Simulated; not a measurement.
Input of a run:

input.yaml

```yaml
crystal:
  lattice:
    - [4.23063406, 0.0, 0.0]
    - [0.0, 4.83044563, 0.0]
    - [0.0, 0.0, 3.66443496]
  atoms:
    - { symbol: S, position: [0.5, 0.5, 0.65472022] }
    - { symbol: S, position: [0.0, 0.0, 0.34525177] }
    - { symbol: S, position: [0.5, 0.0, 0.55686382] }
    - { symbol: Mg, position: [0.0, 0.5, 0.10983519] }
hamiltonian:
  xc: pbesol
  pseudopotentials: { kind: paw }
  dispersion: d3bj
kpoints:
  mp_grid: { grid: [6, 6, 7] }
scf:
  occupations: { method: fermi_dirac, width: 0.05 }
output:
  forces: true
  stress: true
  eigenvalues: true
relax:
  f_tol: 0.01
  max_steps: 40
  cell: { stress_tol: 0.05 }
```

Potentials or basis: built-in PAW.

Run with:

```bash
$ dft run input.yaml --threads 2 --pin off --max-ram 5632MiB --backend cpu --events-out ev --progress --plain --runs-dir out
```

Task: Predict the space group after relaxing (to 0.05 Å).

Result: Pmm2 (No. 25).

Task: Predict the relaxed cell.

Result: a = 4.164 Å, b = 4.745 Å, c = 3.540 Å, α = 90.00°, β = 90.00°, γ = 90.00°.

Task: What does it give for the relaxed volume?

Result: 17.49 Å³/atom.

The path:
```tsv
step	energy change (eV)	largest force (eV/Å)	volume (Å³)
1	0.0000	0.0559	74.89
2	-0.0569	0.1589	69.78
3	-0.0652	0.0364	69.98
4	-0.0665	0.0305	70.00
5	-0.0666	0.0229	69.95
6	-0.0667	0.0095	69.94
7	-0.0665	0.0094	69.94
```

Caveat: the plane-wave basis is chosen anew once the cell has moved, so the energies of steps on either side of that aren't comparable; the PAW data sets come from PBE, with cores solved anew for the run's functional, which leaves a small shift of forces and pressure.

Time and hardware: the PBEsol+D3(BJ) cell relaxation behind this (4 atoms in its input) needed 29 s of wall time on 2 threads of Arm Neoverse V2, with a peak memory of 0.4 GiB. The host was shared, and the program was a development build.
